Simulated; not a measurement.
A plane-wave DFT run (scalar-relativistic PAW potentials unless the input names others): input and command.

```yaml
crystal:
  lattice:
    - [0.0, 5.8782935623, 5.8782935623]
    - [5.8782935623, 0.0, 5.8782935623]
    - [5.8782935623, 5.8782935623, 0.0]
  atoms:
    - { symbol: Ba, position: [0.75, 0.75, 0.75] }
    - { symbol: Ba, position: [0.25, 0.25, 0.25] }
    - { symbol: Cu, position: [0.0, 0.0, 0.0] }
    - { symbol: Cu, position: [0.5, 0.5, 0.5] }
    - { symbol: Cu, position: [0.2941773067, 0.9353321932, 0.0646678068] }
    - { symbol: Cu, position: [0.7941773067, 0.2058226933, 0.5646678068] }
    - { symbol: Cu, position: [0.5646678068, 0.4353321932, 0.7941773067] }
    - { symbol: Cu, position: [0.7941773067, 0.4353321932, 0.2058226933] }
    - { symbol: Cu, position: [0.4353321932, 0.7941773067, 0.5646678068] }
    - { symbol: Cu, position: [0.4353321932, 0.2058226933, 0.7941773067] }
    - { symbol: Cu, position: [0.5646678068, 0.7941773067, 0.2058226933] }
    - { symbol: Cu, position: [0.0646678068, 0.9353321932, 0.7058226933] }
    - { symbol: Cu, position: [0.7058226933, 0.9353321932, 0.2941773067] }
    - { symbol: Cu, position: [0.9353321932, 0.7058226933, 0.0646678068] }
    - { symbol: Cu, position: [0.7058226933, 0.2941773067, 0.0646678068] }
    - { symbol: Cu, position: [0.9353321932, 0.0646678068, 0.2941773067] }
    - { symbol: Cu, position: [0.0646678068, 0.2941773067, 0.9353321932] }
    - { symbol: Cu, position: [0.2941773067, 0.7058226933, 0.9353321932] }
    - { symbol: Cu, position: [0.2941773067, 0.0646678068, 0.7058226933] }
    - { symbol: Cu, position: [0.5646678068, 0.2058226933, 0.4353321932] }
    - { symbol: Cu, position: [0.2058226933, 0.7941773067, 0.4353321932] }
    - { symbol: Cu, position: [0.2058226933, 0.4353321932, 0.5646678068] }
    - { symbol: Cu, position: [0.7941773067, 0.5646678068, 0.4353321932] }
    - { symbol: Cu, position: [0.4353321932, 0.5646678068, 0.2058226933] }
    - { symbol: Cu, position: [0.2058226933, 0.5646678068, 0.7941773067] }
    - { symbol: Cu, position: [0.0646678068, 0.7058226933, 0.2941773067] }
    - { symbol: Cu, position: [0.9353321932, 0.2941773067, 0.7058226933] }
    - { symbol: Cu, position: [0.7058226933, 0.0646678068, 0.9353321932] }
basis:
  ecutwfc: 420
kpoints:
  mp_grid: { grid: [3, 3, 3] }
hamiltonian:
  xc: pbe
scf:
  occupations: { method: gaussian, width: 0.1 }
output:
  forces: true
  eigenvalues: true
  stress: true
```

```bash
dft run input.yaml --threads 4 --pin off --max-ram 10240MiB --backend cpu --events-out ev --progress --plain --runs-dir out
```

Abridged log:
```
Basis set: ecut = 420 eV, 7823 PW (Γ), exchange–correlation on 120×120×120 points (8 copies of the dense FFT grid, shifted against one another)
Bands: 309, of which v1, the nominal top of the filled ones, is band 257 counted from 1 (256 counted from 0)
Symmetry: 48 space group operations
k-points: 4 of 27
SCF iter   1: F=—  HF=-184154.094762 eV  |F-HF|=—  |Δ(HF+E_count)|=         —  Δρ=1.94e-3  dr2=1.84e-2  ethr=1.77e-3  ⟨swp⟩=4.8  Hψ=4732  notcnv=0  defer=103
SCF iter   2: F=—  HF=-184154.081947 eV  |F-HF|=—  |Δ(HF+E_count)|=   1.28e-2  Δρ=9.93e-4  dr2=1.20e-2  ethr=3.58e-6  ⟨swp⟩=3.2  Hψ=2588  notcnv=0  defer=107
SCF iter   3: F=—  HF=-184154.080260 eV  |F-HF|=—  |Δ(HF+E_count)|=   1.69e-3  Δρ=5.78e-4  dr2=3.74e-3  ethr=2.34e-6  ⟨swp⟩=2.0  Hψ=1871  notcnv=0  defer=107
SCF iter   4: F=—  HF=-184154.079333 eV  |F-HF|=—  |Δ(HF+E_count)|=   9.27e-4  Δρ=4.07e-4  dr2=8.20e-4  ethr=7.27e-7  ⟨swp⟩=2.0  Hψ=2100  notcnv=0  defer=107
SCF iter   5: F=—  HF=-184154.079250 eV  |F-HF|=—  |Δ(HF+E_count)|=   8.34e-5  Δρ=1.71e-4  dr2=1.03e-4  ethr=1.59e-7  ⟨swp⟩=2.0  Hψ=2098  notcnv=0  defer=107
SCF iter   6: F=—  HF=-184154.079134 eV  |F-HF|=—  |Δ(HF+E_count)|=   1.16e-4  Δρ=7.82e-5  dr2=3.73e-5  ethr=2.01e-8  ⟨swp⟩=2.5  Hψ=2104  notcnv=0  defer=107
SCF iter   7: F=—  HF=-184154.079801 eV  |F-HF|=—  |Δ(HF+E_count)|=   6.67e-4  Δρ=3.12e-5  dr2=9.53e-6  ethr=7.25e-9  ⟨swp⟩=2.0  Hψ=1885  notcnv=0  defer=107
SCF iter   8: F=—  HF=-184154.079799 eV  |F-HF|=—  |Δ(HF+E_count)|=   2.45e-6  Δρ=1.24e-5  dr2=1.69e-6  ethr=1.85e-9  ⟨swp⟩=2.0  Hψ=1989  notcnv=0  defer=107
SCF iter   9: F=-184154.079798 eV  HF=-184154.079798 eV  |F-HF|=2.76e-8  |Δ(HF+E_count)|=   5.31e-7  Δρ=2.79e-6  dr2=5.10e-8  ethr=1.95e-11  ⟨swp⟩=11.0  Hψ=7464  notcnv=0
SCF 1 converged in 9 iterations: F = -184154.079798 eV  dr2 = 5.10e-8
SCF converged after 9 iterations
Free energy (F): -184154.079798 eV
Harris-Foulkes:  -184154.079798 eV  (|F-HF|=2.76e-8)
Internal energy: -184153.997824 eV  (E = F + TS)
E sigma→0 (E₀):  -184154.038811 eV
Entropy (-TS):   -0.081974 eV (-2.928 meV/atom)
Fermi energy:    14.393136 eV
--- Forces (eV/Å), atoms counted from 1 ---
  atom   1  Ba     0.00000000     0.00000000     0.00000000
  atom   2  Ba     0.00000000     0.00000000     0.00000000
  atom   3  Cu     0.00000000     0.00000000     0.00000000
  atom   4  Cu     0.00000000     0.00000000     0.00000000
  atom   5  Cu     0.00000000     0.03255843    -0.03319983
  atom   6  Cu     0.03319983     0.03255843     0.00000000
  atom   7  Cu    -0.03319983     0.03255843     0.00000000
  atom   8  Cu    -0.03255843     0.00000000    -0.03319983
  atom   9  Cu     0.03255843     0.00000000    -0.03319983
  atom  10  Cu     0.00000000    -0.03319983    -0.03255843
  atom  11  Cu     0.00000000     0.03319983     0.03255843
  atom  12  Cu    -0.03255843     0.03319983     0.00000000
  atom  13  Cu    -0.03319983     0.00000000    -0.03255843
  atom  14  Cu     0.03319983     0.00000000    -0.03255843
  atom  15  Cu     0.03255843     0.03319983     0.00000000
  atom  16  Cu     0.03255843    -0.03319983     0.00000000
  atom  17  Cu    -0.03319983     0.00000000     0.03255843
  atom  18  Cu    -0.03255843    -0.03319983     0.00000000
  atom  19  Cu     0.03319983     0.00000000     0.03255843
  atom  20  Cu    -0.03255843     0.00000000     0.03319983
  atom  21  Cu    -0.03319983    -0.03255843     0.00000000
  atom  22  Cu     0.00000000     0.03319983    -0.03255843
  atom  23  Cu     0.00000000    -0.03319983     0.03255843
  atom  24  Cu     0.03319983    -0.03255843     0.00000000
  atom  25  Cu     0.03255843     0.00000000     0.03319983
  atom  26  Cu     0.00000000     0.03255843     0.03319983
  atom  27  Cu     0.00000000    -0.03255843    -0.03319983
  atom  28  Cu     0.00000000    -0.03255843     0.03319983
--- Stress (GPa, compression-positive) ---
       -0.009896       0.000000       0.000000
        0.000000      -0.009896       0.000000
        0.000000       0.000000      -0.009896
  P = ⅓ Tr σ = -0.0099 GPa (-0.099 kbar)
```

Apart from outputs, empty bands and the relaxation, which only the reference makes, the input differs from a reference run on usual settings in kpoints.mp_grid.grid: [6, 6, 6] → [3, 3, 3]. The reference, at the same geometry, ended its own course with pressure 0.01 GPa, largest force 0.000 eV/Å, no gap on the mesh. This run converged in 9 SCF iterations with an energy at zero smearing 6.98 meV/atom above the reference's, pressure -0.01 GPa, largest force 0.047 eV/Å, no gap on the mesh. Its k mesh is looser than usual, and the result moved.

It took 11 s on 4 threads of Intel(R) Xeon(R) Platinum 8375C CPU @ 2.90GHz (Ice Lake), on a shared host, peak memory 2.3 GiB.